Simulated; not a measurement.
TiTeSe:

```
CELL_PARAMETERS angstrom
3.68513 0.00000 0.00000
-1.84256 3.19141 0.00000
0.00000 0.00000 6.63475
ATOMIC_POSITIONS crystal
Te 0.66667 0.33333 0.25167
Se 0.33333 0.66667 0.76962
Ti 0.00000 0.00000 0.97872
```

The cell comes from a database or a generator and needn't be the stable form of this composition.

Program: an electronic-structure code. Alike in all runs: task band structure; potentials or basis built-in PAW; cell as given; k mesh 8 × 8 × 4; cutoff (eV) 420; smearing fermi-dirac 0.05 eV.

Order these runs on this cell by their pressure, lowest first.
A. level PBEsol+U; spin off; U Ti d U = 5 eV; hubbard projectors ortho-atomic (the default); double counting fll (the default)
B. level PBEsol; spin SOC, no magnetisation
C. level PBEsol+U; spin off; U Ti d U = 3 eV; hubbard projectors ortho-atomic (the default); double counting fll (the default)
D. level PBEsol+U; spin off; U Ti d U = 8 eV; hubbard projectors ortho-atomic (the default); double counting fll (the default)

B (-2.6 GPa), C (-0.5 GPa), A (1.8 GPa), D (5.3 GPa).

Caveats: this functional lacks dispersion, which binds the layers, so the pressure and a relaxed spacing across them are unreliable; the PAW data sets come from PBE, with cores solved anew for the run's functional, which leaves a small shift of forces and pressure; U without spin polarisation on a metal has little footing (some runs).

Not every run made on this cell is shown here.

Wall times with 3 atoms in the input: PBEsol+U band structure (3 runs), 15 s each; PBEsol band structure with spin-orbit coupling, 79 s. They ran on 2 threads of Arm Neoverse V1. Launch command: `dft run input.yaml --threads 2 --pin off --max-ram 5632MiB --backend cpu --events-out ev --progress --plain --runs-dir out`. Each time covers all that its run computed. The hosts were shared with other jobs. The program was a development build.
